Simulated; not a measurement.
Method: DFT PBE, scalar-relativistic, plane waves, PAW. Settings: cutoff 420 eV, Γ-centred meshes no coarser than 0.19 Å⁻¹ for metals and 0.3 Å⁻¹ for insulators (2π included), Gaussian smearing.

Temperature and zero-point effects are left out. Only the structures computed here compete, so a lower one can exist. For metals, differences of a few meV/atom aren't resolved. Spin–orbit coupling is left out. No run is spin-polarised.

5 distinct structures were compared, and only named types are asked about.

(1) Which is lower for Mo₃Ir, the Cu3Au (L1_2) or the Ni3Sn (D0_19) structure, and by how much?

(2) Which is lower for Mo₃Ir, the TiAl3 (D0_22) or the Na3As structure, and by how much?

(3) Which is lower for Mo₃Ir, the Ni3Sn (D0_19) or the TiAl3 (D0_22) structure, and by how much?

## Answers

(1) The Cu3Au (L1_2) structure, by 50 meV/atom. It takes 15.5 Å³/atom against 15.5.

(2) The TiAl3 (D0_22) structure, by 215 meV/atom. It takes 15.5 Å³/atom against 16.5.

(3) The TiAl3 (D0_22) structure, by 10 meV/atom. It takes 15.5 Å³/atom against 15.5.

Run times: 7 of the runs behind this (PBE cell relaxation) took 2.9 s to 5.6 min of wall time each (median 95 s), on 1 to 4 threads of Arm Neoverse V1 or Intel Xeon Platinum 8488C (Sapphire Rapids), where recorded. Some hosts were shared with other jobs. The program was a development build.
